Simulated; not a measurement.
**Si: the effect of functional**

The system is Si.

```
Si
1.0
    -1.61600    1.61600    1.31147
     1.61600   -1.61600    1.31147
     1.61600    1.61600   -1.31147
Si
1
Direct
  0.00000 0.00000 0.00000
```

This isn't the form of Si at room conditions, which is diamond.

The cell isn't the ideal one: volume scaled by 0.98.

Alike in all runs:

| Item | Value |
| --- | --- |
| Program | unnamed code |
| Task | single point |
| Potentials or basis | all-electron LAPW, scalar-relativistic |
| Basis error allowed | 0.001 eV/atom |
| k mesh | 13 × 13 × 13 |
| Occupations | fermi-dirac, width 0.05 eV |
| Spin | no spin polarisation |

```tsv
functional	cutoff	pressure (GPa)
LDA	157 eV (chosen from the basis error)	1.9
PBEsol	156 eV (chosen from the basis error)	?
r2SCAN	156 eV (chosen from the basis error)	1.9
```

Q: What does the run with functional PBEsol give?

A: Pressure 3.2 GPa.

Runs at the PBE level aren't shown here.

Wall time of the runs: LDA single point, 8 s; PBEsol single point, 8.3 s; r2SCAN single point, 10 s. They ran on one thread of Arm Neoverse N1. This isn't a like-for-like benchmark. The hosts were shared, so the times are rough. The program was a development build.
